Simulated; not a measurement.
## K2CuF4 (I4/mmm)

Computed with an electronic-structure code (plane waves, PAW): PBE+U, U_eff = 8.0 eV (Dudarev form) on Cu d, fully localised double counting, collinear spin, scalar-relativistic, 420 eV, PAW set soft_2, 6×6×6 mesh, Gaussian smearing of 0.05 eV.

```
K Cu F
1.0
    -2.07350    2.07350    6.36500
     2.07350   -2.07350    6.36500
     2.07350    2.07350   -6.36500
K Cu F
2 1 4
Direct
  0.35690 0.35690 0.00000
  0.64310 0.64310 0.00000
  0.00000 0.00000 0.00000
  0.00000 0.50000 0.50000
  0.50000 0.00000 0.50000
  0.15230 0.15230 0.00000
  0.84770 0.84770 0.00000
```

The structure is that of a cell as deposited in COD, unrelaxed.

Cell and atoms stay fixed. Atoms count from 1 in the text and from 0 in parts of the program's output.

Two runs on this cell converged from different starts. The ends of their outputs, energies left out (λ are the eigenvalues of a shell's occupation matrix):

Run A:

```
Magnetization: 1.0000 μB (33.0000 up, 32.0000 down)
Absolute magnetization: 1.0183 μB (∫|ρ↑−ρ↓|, with the PAW one-centre terms)
Per-site moments (μB) at R_I (Å): [(-0.00014, 1.07438), (-0.00014, 1.07438), (0.86361, 0.79975), (0.04472, 0.85532), (0.04472, 0.85532), (0.00174, 0.79975), (0.00174, 0.79975)]
Fermi energy:    4.447428 eV
--- Forces (eV/Å), atoms counted from 1 ---
  atom   1  K      0.00000000     0.00000000    -0.13116109
  atom   2  K      0.00000000     0.00000000     0.13116109
  atom   3  Cu     0.00000000     0.00000000     0.00000000
  atom   4  F      0.00000000     0.00000000     0.00000000
  atom   5  F      0.00000000     0.00000000     0.00000000
  atom   6  F      0.00000000     0.00000000     1.25925118
  atom   7  F      0.00000000     0.00000000    -1.25925118
--- Stress (GPa, compression-positive) ---
       -0.041516       0.000000       0.000000
        0.000000      -0.041516       0.000000
        0.000000       0.000000       9.000834
  P = ⅓ Tr σ = 2.9726 GPa (29.726 kbar)
--- Löwdin populations: 7 sites ---
  site symbol       q [e]    m [muB]
     0      K      8.1579    -0.0001
     1      K      8.1579    -0.0001
     2     Cu     17.5394     0.8708
     3      F      7.6943     0.0563
     4      F      7.6943     0.0563
     5      F      7.7357     0.0025
     6      F      7.7357     0.0025
--- Occupation matrices: 1 shell (run DFT+U table (all-electron-ortho-atomic); ε = 1.80e-4) ---
  Cu2 d_3D up     Tr n = 4.9785  λ = 0.993 0.994 0.997 0.997 0.997
  Cu2 d_3D dn     Tr n = 4.1077  λ = 0.123 0.992 0.997 0.998 0.998
```

Run B:

```
Magnetization: 1.0000 μB (33.0000 up, 32.0000 down)
Absolute magnetization: 1.0220 μB (∫|ρ↑−ρ↓|, with the PAW one-centre terms)
Per-site moments (μB) at R_I (Å): [(0.00054, 1.07438), (0.00054, 1.07438), (0.82395, 0.79975), (0.02507, 0.85532), (0.02507, 0.85532), (0.04428, 0.79975), (0.04428, 0.79975)]
Fermi energy:    4.848588 eV
--- Forces (eV/Å), atoms counted from 1 ---
  atom   1  K      0.00000000     0.00000000     0.06075290
  atom   2  K      0.00000000     0.00000000    -0.06075290
  atom   3  Cu     0.00000000     0.00000000     0.00000000
  atom   4  F      0.00000000     0.00000000     0.00000000
  atom   5  F      0.00000000     0.00000000     0.00000000
  atom   6  F      0.00000000     0.00000000     0.08136053
  atom   7  F      0.00000000     0.00000000    -0.08136053
--- Stress (GPa, compression-positive) ---
        2.334421       0.000000       0.000000
        0.000000       2.334421       0.000000
        0.000000       0.000000       1.698220
  P = ⅓ Tr σ = 2.1224 GPa (21.224 kbar)
--- Löwdin populations: 7 sites ---
  site symbol       q [e]    m [muB]
     0      K      8.1559     0.0001
     1      K      8.1559     0.0001
     2     Cu     17.5857     0.8154
     3      F      7.7112     0.0298
     4      F      7.7112     0.0298
     5      F      7.7018     0.0573
     6      F      7.7018     0.0573
--- Occupation matrices: 1 shell (run DFT+U table (all-electron-ortho-atomic); ε = 4.96e-4) ---
  Cu2 d_3D up     Tr n = 4.9802  λ = 0.993 0.995 0.997 0.997 0.998
  Cu2 d_3D dn     Tr n = 4.1639  λ = 0.175 0.995 0.998 0.998 0.999
```

Q: Which run lies higher in energy, by how much, and why?

A: Run A, by 71.5 meV/atom. Run A has a gap of 2.03 eV and a whole-number cell moment of 1 μB, as a collinear insulator must have; run B has a gap of 2.50 eV and a whole-number cell moment of 1 μB, as a collinear insulator must have. Both fill the same number of orbitals in each spin, so they differ in which orbitals are filled. With J = 0 the Hubbard energy is (U/2) Σ λ(1 − λ), a penalty on fractional natural occupations. The sums Σ λ(1 − λ) over the cell's shells are 0.18 for run B and 0.14 for run A, which at U/2 = 4.00 eV give 0.70 and 0.58 eV per cell. Of the difference of 0.50 eV per cell, the Hubbard term gives -0.13 eV and all other terms 0.63 eV, so the other terms decide the order against the Hubbard term. The other terms are taken on each state's own density, so they aren't the result of a run without U.

With one Cu ion in the cell, Cu moments can't oppose each other.

In the lower state the fixed cell carries a pressure of 2.1 GPa (the cell is smaller than this level of theory would relax to); relaxing would change energies and could change the order of close states.

Run A started from: random orbitals: single harmonics, high spin, moments Cu3 1.00 μB, occupations held for 12 iterations. Run B started from atoms, default search, moments Cu3 1.00 μB. At this level the cell was started in 11 ways. Run B holds the lowest state found for this cell, which doesn't make it the ground state. The value of U was drawn from a range and not derived for this compound; another value can change gaps, moments and the order of states. A gap on the mesh alone may shrink between mesh points.

Time and hardware: 11 timed runs behind this (inputs of 7 atoms) needed 11 s to 2.3 min of wall time each (median 38 s), on 4 threads of Arm Neoverse V1. Launch command: `dft run input.yaml --threads 4 --pin off --max-ram 6144MiB --backend cpu --events-out ev --progress --plain --runs-dir out`. The hosts were shared, and the program was a development build.
